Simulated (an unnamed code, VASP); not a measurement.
# Si54C53 (V_C1): VASP beside the unnamed code, part 2 of 2

One calculation is typed for both programs; each brings its own data sets. How far apart do they land? Of the first pair: The structure shown is the start of the unnamed-code relaxation below; VASP solves that cell, so the two are compared at the walk's first step.

VASP 6.6.1 and the unnamed code.

So far. Step 3 (VASP: single point, r2SCAN, start cell, pair 1): The run ends at a pressure of -10.71 GPa, with forces up to 2.3 eV/Å.

### 6. VASP: single point, r2SCAN, relaxed atoms in a fixed cell, pair 2

Level of this step: r2SCAN, spin-polarised from a ferromagnetic start; plane waves and PAW (Si, C) (VASP).

The same cell, functional and mesh now go to VASP, with its own data sets.

Contents of INCAR:

```
SYSTEM = Si54C53
PREC = Accurate
ENCUT = 580
EDIFF = 1E-06
NELM = 200
ISMEAR = 0
SIGMA = 0.01
LREAL = Auto
ALGO = Normal
METAGGA = R2SCAN
LASPH = .TRUE.
NELECT = 427
NBANDS = 288
ISPIN = 2
MAGMOM = -0 0 0 0 0.02 -0 -0 0 0 0 0.01 -0 -0 -0 0 0 0 0 0 -0 -0 0 0 0 -0 0 -0 -0 0.08 -0 -0 0 0 0 0 -0 0 0 0 0 0 -0 -0 -0 -0 0 -0 -0 -0 0 0 0 0.08 -0 0 -0 -0 0 0.02 -0 -0 -0 0 0 0.01 0 -0 -0 -0 -0 -0 0 0 -0 0.01 -0 0 0 -0 0.01 0 -0 -0 -0 -0 0 0 0.01 0 -0 -0 0 0 0 0 0 -0 0 -0 0.01 -0 -0 0.01 -0 0 0.01 -0
LORBIT = 11
LWAVE = .FALSE.
LCHARG = .FALSE.
ISIF = 2
ISYM = 0
NUPDOWN = 1
GGA_COMPAT = .FALSE.
LMIXTAU = .TRUE.
```

Contents of POSCAR:

```
Si54C53
1.0
    9.3745348507      0.0000000087      0.0000000000
   -4.6872674329      8.1185853251      0.0000000000
    0.0000000000      0.0000000000     15.3344823700
Si C
54 53
Direct
    0.1107870330      0.2213397262      0.8329620533
    0.2217653292      0.1109858411      0.3324960993
    0.2197293958      0.1091690216      0.6661989839
[... 1 atom line left out ...]
    0.9996243314      0.0006637936      0.4988757756
[... 2 atom lines left out ...]
    0.2220967292      0.4455267800      0.3328011617
    0.2203535049      0.4432470662      0.6663620173
[... 1 atom line left out ...]
    0.9989352917      0.3326484278      0.4986662560
[... 5 atom lines left out ...]
    0.0016870524      0.6692392801      0.4990632168
[... 1 atom line left out ...]
    0.4444088780      0.2216573769      0.8336459360
    0.5540192065      0.1107628489      0.3324801185
    0.5558292205      0.1104635093      0.6666251731
[... 1 atom line left out ...]
    0.3315246990      0.9993299960      0.4991672727
[... 1 atom line left out ...]
    0.4446585077      0.5546750148      0.8335289463
    0.5549871548      0.4458394058      0.3329928687
    0.5530731696      0.4425945729      0.6709049201
[... 1 atom line left out ...]
    0.3216524033      0.3238625508      0.5004529218
[... 2 atom lines left out ...]
    0.5550791244      0.7789058449      0.3324411903
    0.5564370799      0.7786344300      0.6661777248
[... 1 atom line left out ...]
    0.3336554191      0.6667453282      0.4990235186
[... 5 atom lines left out ...]
    0.6676661259      0.0013566639      0.4986345303
[... 1 atom line left out ...]
    0.7771290349      0.5547314456      0.8332620322
    0.8900924001      0.4466214366      0.3324391898
    0.8888326739      0.4437534084      0.6665723742
[... 1 atom line left out ...]
    0.6716069806      0.3312853052      0.4979277652
[... 2 atom lines left out ...]
    0.8901159648      0.7792864234      0.3320193863
    0.8894839026      0.7790010254      0.6659315298
[... 1 atom line left out ...]
    0.6775378378      0.6782011681      0.4984891029
[... 3 atom lines left out ...]
    0.1108061092      0.2214961216      0.7078042764
[... 1 atom line left out ...]
    0.2181819947      0.1067977652      0.5417261823
[... 5 atom lines left out ...]
    0.2218017824      0.4449626441      0.5418148696
[... 2 atom lines left out ...]
    0.0001594028      0.6681071080      0.3742370159
[... 5 atom lines left out ...]
    0.3325868849      0.0005389623      0.3743595856
    0.4433407121      0.2205348200      0.7068616772
[... 1 atom line left out ...]
    0.5543394118      0.1128956066      0.5417561080
[... 2 atom lines left out ...]
    0.3334305625      0.3339343725      0.3754858019
    0.4438324787      0.5551942663      0.7064570499
    0.5552648633      0.4449502428      0.2083936254
[... 2 atom lines left out ...]
    0.3331907348      0.6675019826      0.3742983980
[... 2 atom lines left out ...]
    0.5556365322      0.7774124441      0.5415388651
[... 3 atom lines left out ...]
    0.7776605696      0.2218773402      0.7078088151
[... 4 atom lines left out ...]
    0.6659534428      0.3351982775      0.3748122863
    0.7768107013      0.5548704013      0.7060692188
[... 1 atom line left out ...]
    0.8887934179      0.4465006973      0.5417826070
[... 2 atom lines left out ...]
    0.6672163301      0.6682022441      0.3742161770
    0.7779600194      0.8885526396      0.7077194952
[... 1 atom line left out ...]
    0.8935193296      0.7819083355      0.5414098652
    0.7779054085      0.8887324496      0.0412707050
```

Contents of KPOINTS:

```
Points of the shifted mesh
1
Reciprocal
 0.2500000000  0.2500000000  0.2500000000 1
```

The projector-augmented-wave data sets are Si and C (PBE family, release 64).

Launch:

```bash
export OMP_NUM_THREADS=4
mpirun -np 1 vasp_std
```

What it wrote:

```text
[banner, memory and clock lines left out]
running    1 mpi-ranks, on    1 nodes
[...]
Offloading initialized ...    1 GPUs detected
[...]
[... a notice as in an earlier step ...]

 LDA part: xc-table for (None), standard interpolation
 POSCAR, INCAR and KPOINTS ok, starting setup
[...]
entering main loop
       N       E                     dE             d eps       ncg     rms          rms(c)
DAV:   1     0.117380217814E+04    0.11738E+04   -0.21221E+05  1152   0.150E+03
DAV:   2    -0.102893877182E+04   -0.22027E+04   -0.20921E+04  1408   0.253E+02
DAV:   3    -0.119060945305E+04   -0.16167E+03   -0.15984E+03  1408   0.634E+01
DAV:   4    -0.119459644210E+04   -0.39870E+01   -0.39700E+01  1408   0.108E+01
DAV:   5    -0.119471006184E+04   -0.11362E+00   -0.11343E+00  1424   0.175E+00BRMIX: very serious problems
 the old and the new charge density differ
 old charge density:   428.00000 new  427.00000
    0.633E+01
DAV:   6    -0.103770140457E+04    0.15701E+03   -0.23951E+02  1352   0.210E+01    0.350E+01
DAV:   7    -0.103993234794E+04   -0.22309E+01   -0.30502E+01  1440   0.781E+00    0.158E+01
DAV:   8    -0.104044630218E+04   -0.51395E+00   -0.13407E+00  1328   0.211E+00    0.324E+00
DAV:   9    -0.104047731300E+04   -0.31011E-01   -0.15630E-01  1352   0.738E-01    0.821E-01
[...]
DAV:  15    -0.104048512492E+04   -0.26522E-05   -0.56134E-06  1328   0.505E-03    0.987E-03
DAV:  16    -0.104048512276E+04    0.21610E-05   -0.15167E-06   784   0.252E-03    0.455E-03
DAV:  17    -0.104048512373E+04   -0.96331E-06   -0.81734E-07   776   0.170E-03
   1 F= -.10404851E+04 E0= -.10404851E+04  d E =-.387825E-32  mag=     0.9985
```

Hardware: 1 × NVIDIA H100 80GB HBM3 (shared with other runs) with 1 MPI rank × 4 threads of AMD EPYC 7R13 (Zen 3), shared host.

Parts of OUTCAR (step 6):

```text
  FREE ENERGIE OF THE ION-ELECTRON SYSTEM (eV)
  ---------------------------------------------------
  free  energy   TOTEN  =     -1040.4851237266 eV

  energy  without entropy=    -1040.4851237266  energy(sigma->0) =    -1040.48512373

 magnetization (x)
# of ion       s       p       d       tot
------------------------------------------
    1       -0.000  -0.000   0.000  -0.000
    2        0.000   0.001   0.000   0.001
    3        0.001   0.000   0.000   0.001
    4        0.000   0.000   0.000   0.000
    5        0.011   0.015   0.000   0.026
    6        0.000  -0.000   0.000  -0.000
    7       -0.000   0.000   0.000   0.000
    8        0.000   0.002   0.000   0.002
    9        0.001   0.000   0.000   0.001
   10        0.000   0.000   0.000   0.000
   11        0.004   0.004   0.000   0.008
   12       -0.000  -0.000   0.000  -0.000
   13       -0.000  -0.000   0.000  -0.000
[...]
--------------------------------------------------
tot          0.138   0.300   0.000   0.437
```

The run ends at a pressure of -11.15 GPa, with forces up to 0.029 eV/Å.

### 7. Differences

What differs besides the data sets and the points named for the pairs above, as far as they apply: site moments are counted in spheres of each program's own size. Total energies have different zeros and are not compared.

Both answers:

| quantity | unnamed code | VASP | difference |
| --- | --- | --- | --- |
| total moment, fixed by the input (μB) | 1.00 | 1.00 | 0.00 |
| moment on Si53 (μB) | 0.08 | 0.15 | -0.07 |
| moment on Si29 (μB) | 0.08 | 0.15 | -0.07 |

The largest component of a force difference here is 17 meV/Å. The cell carries a charge of +1 e against a uniform background, so its pressure also hangs on how the neutralising background is counted, and in a defect's cell a gap may be the spacing between its levels. The total moments and the pattern agree; the site moments differ because the programs count them in spheres of different size.

### 8. Results

| Item | Value |
| --- | --- |
| r.m.s. force difference (single point, r2SCAN, start cell, pair 1) | 0.52 % of the r.m.s. force |
| difference in moment on Si53 (single point, r2SCAN, relaxed atoms in a fixed cell, pair 2) | -0.074 μB |

What this shows: The r.m.s. force difference is 0.52 % of the r.m.s. force (single point, r2SCAN, start cell, pair 1), within the 3 % picked in this series as the mark of a large difference. How closely two codes agree says nothing of how well the functional describes the real material.

[Lines on the potential files, build, host, timing and source positions are cut from VASP's logs without a mark.]

[Logs are printed without paths, hosts, clocks, repeated set-up lines and the standing remarks that a program may print on its own settings, such as how far it seeks lower states.]

[Hosts, paths, dates, database ids (printed as entryN), source tags and the programs' standing remarks are cut or masked in the printed files.]

[VASP runs that did not converge can be left out without a line of their own.]
